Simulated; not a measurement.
The system is LaSi3Ir.

```
Ir La Si
1.0
    -2.13900    2.13900    4.91500
     2.13900   -2.13900    4.91500
     2.13900    2.13900   -4.91500
Ir La Si
1 1 3
Direct
  0.65530 0.65530 0.00000
  0.00000 0.00000 0.00000
  0.41120 0.41120 0.00000
  0.26150 0.76150 0.50000
  0.76150 0.26150 0.50000
```

```yaml
Program: an electronic-structure code
Task: relaxation of cell and atoms
Functional: BLYP
Dispersion: D3(BJ)
Potentials_or_basis: built-in PAW
Cutoff: "420 eV (not typed: the program's choice for these potentials)"
k_mesh: 9 × 9 × 9
Occupations: fermi-dirac, width 0.05 eV
Spin: no spin polarisation
```

At the start: volume 17.99 Å³/atom.

Question: How do energy, volume and symmetry change on relaxing?

Answer: It ends after 6 steps and the volume is 17.77 Å³/atom (-1.2 %); space group I4mm (No. 107, to 0.05 Å).

The path:
| step | energy change (eV) | largest force (eV/Å) | volume (Å³) |
| --- | --- | --- | --- |
| 1 | 0.0000 | 0.4349 | 89.95 |
| 2 | -0.0121 | 0.1619 | 88.67 |
| 3 | -0.0137 | 0.0461 | 88.77 |
| 4 | -0.0140 | 0.0029 | 88.89 |
| 5 | -0.0141 | 0.0020 | 88.84 |
| 6 | -0.0138 | 0.0021 | 88.84 |

Final structure:
```
Ir La Si
1.0
    -2.12881    2.12881    4.90078
     2.12881   -2.12881    4.90078
     2.12881    2.12881   -4.90078
Ir La Si
1 1 3
Direct
  0.65272 0.65272 0.00000
  0.99993 0.99993 0.00000
  0.41026 0.41026 0.00000
  0.26330 0.76330 0.50000
  0.76330 0.26330 0.50000
```

Caveat: the plane-wave basis is chosen anew once the cell has moved, so the energies of steps on either side of that aren't comparable; the PAW data sets come from PBE, with cores solved anew for the run's functional, which leaves a small shift of forces and pressure.

The BLYP+D3(BJ) cell relaxation behind this (5 atoms in its input) needed 25 s of wall time on 2 threads of Intel Xeon 6975P-C (Granite Rapids), with a peak memory of 0.52 GiB. Command: `dft run input.yaml --threads 2 --pin off --max-ram 5632MiB --backend cpu --events-out ev --progress --plain --runs-dir out`. The host was shared, so the time is rough. The program was a development build.
